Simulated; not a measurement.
NbRu:

```
Ru Nb
1.0
     3.00000    0.00000    0.00000
     0.00000    3.00000    0.00000
     0.00000    0.00000    3.38000
Ru Nb
1 1
Direct
  0.50000 0.50000 0.50000
  0.00000 0.00000 0.00000
```

Program: an electronic-structure code. Alike in all runs: cell as given; k mesh 9 × 9 × 8. Hardware: 2 threads of Arm Neoverse V1, on a shared host.

Task: Order these runs on this cell by their wall time, lowest first.
A. task electron localisation function; level r2SCAN+D3(BJ); potentials or basis built-in PAW; spin SOC, no magnetisation; cutoff (eV) 500; smearing cold 0.1 eV; other keys scf.algorithm = direct_min; scf.mixing.preconditioner = kerker
B. task single point; level SVWN5; potentials or basis PseudoDojo LDA; spin off; cutoff (eV) 1197; smearing gaussian 0.1 eV; conventional yes
C. task single point; level PBEsol+U; potentials or basis JTH PAW; spin off; U Nb d U = 7 eV, Ru d U = 3 eV; cutoff (eV) 1800; smearing gaussian 0.05 eV; hubbard projectors atomic; conventional yes; double counting fll (the default)

Result: B (6.5 s), C (17 s), A (120 s).

Caveats: U without spin polarisation on a metal has little footing (some runs); the U is typed as a test and isn't derived for this compound (some runs); the dispersion damping was fitted for another functional or another form of the correction (some runs).

Runs at the PBE level aren't shown here.
